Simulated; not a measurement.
A run of the program:

Contents of input.yaml:

```yaml
crystal:
  lattice:
    - [3.091102, -2.626306, 0.0]
    - [3.091102, 2.626306, 0.0]
    - [-2.800159, 0.0, 5.130743]
  atoms:
    - { symbol: Nb, position: [0.150302, 0.229092, 0.295059] }
    - { symbol: Nb, position: [0.770908, 0.849698, 0.704941] }
    - { symbol: O, position: [0.362684, 0.791066, 0.353734] }
    - { symbol: O, position: [0.762114, 0.88408, 0.036049] }
    - { symbol: O, position: [0.11592, 0.237886, 0.963951] }
    - { symbol: O, position: [0.208934, 0.637316, 0.646266] }
    - { symbol: O, position: [0.71714, 0.28286, 0.5] }
hamiltonian:
  xc: revpbe
  pseudopotentials: { kind: paw }
kpoints:
  mp_grid: { grid: [7, 7, 5] }
  band_path:
    path:
      - [[0.0, -0.5, 0.5], [0.0, 0.0, 0.0], [-0.5, 0.0, 0.0]]
      - [[-0.5, -0.5, 0.5], [0.0, 0.0, 0.0], [0.5, 0.0, -0.5]]
      - [[0.5, -0.5, 0.0], [0.0, 0.0, 0.0], [0.0, 0.0, -0.5]]
      - [[0.0, -0.5, 0.0], [0.0, 0.0, 0.0]]
    npoints: 10
scf:
  occupations: { method: fermi_dirac, width: 0.05 }
  n_extra_bands: 17
output:
  forces: true
  stress: true
  eigenvalues: true
  fatbands: false
```

Potentials or basis: built-in PAW.

Command:

```bash
$ dft run input.yaml --threads 4 --pin off --max-ram 11264MiB --backend cpu --events-out ev --progress --plain --runs-dir out
```

Hardware: 4 threads of Arm Neoverse V1 (shared host).

How long does it take, and how much memory?

Wall time 13 s on 4 threads of Arm Neoverse V1, with other jobs on the host, peak memory 0.5 GiB. Counts: scf iterations 9, plane waves 1649, k points 72, bands 45.
